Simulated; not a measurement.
## TiAu: one input, then a changed one

The cell is COD entry 1510312, as deposited and not checked against the literature; nothing was relaxed.

First run: DFT, PBE, all-electron LAPW, scalar-relativistic.

Command: `dft run input.yaml --threads 1 --pin off --max-ram 2048MiB --backend cpu --events-out ev --progress --plain --runs-dir out` The run took 30 s on 1 thread of AMD EPYC 7R13 Processor (Zen 3), with other jobs on the host, peak memory 0.44 GiB.

```yaml
crystal:
  lattice:
    - [3.254, 0.0, 0.0]
    - [0.0, 3.254, 0.0]
    - [0.0, 0.0, 3.254]
  atoms:
    - { symbol: Ti, position: [0.5, 0.5, 0.5] }
    - { symbol: Au, position: [0.0, 0.0, 0.0] }
kpoints:
  mp_grid: { grid: [10, 10, 10] }
  band_path:
    path:
      - [0.0, 0.0, 0.0]
      - [0.0, 0.5, 0.0]
      - [0.5, 0.5, 0.0]
      - [0.0, 0.0, 0.0]
      - [0.5, 0.5, 0.5]
      - [0.0, 0.5, 0.0]
      - [0.5, 0.5, 0.5]
      - [0.5, 0.5, 0.0]
    npoints: 14
scf:
  occupations: { method: fermi_dirac, width: 0.08 }
hamiltonian:
  xc: pbe
  pseudopotentials: { kind: all_electron, lapw: { basis_error: 0.001 } }
output:
  forces: true
  stress: true
  eigenvalues: true
  populations: true
  dos: { projected: true, de: 0.2, e_range: [-14, 8] }
```

Result: converged; pressure 1.41 GPa; 10 SCF iterations.

Spin polarisation is left out, and whether a magnetic state lies lower isn't shown here.

No spin–orbit coupling, which matters for the heavy atoms here.

The input is then changed:

```diff
@@ -8,5 +8,5 @@
     - { symbol: Au, position: [0.0, 0.0, 0.0] }
 kpoints:
-  mp_grid: { grid: [10, 10, 10] }
+  mp_grid: { grid: [15, 15, 15] }
   band_path:
     path:
@@ -30,4 +30,3 @@
   eigenvalues: true
   populations: true
-  dos: { projected: true, de: 0.2, e_range: [-14, 8] }
```

Q: Predict the outcome of the changed run.

A: It converged; energy at zero smearing +0.3 meV/atom from the first run; pressure 1.37 GPa; 11 SCF iterations.
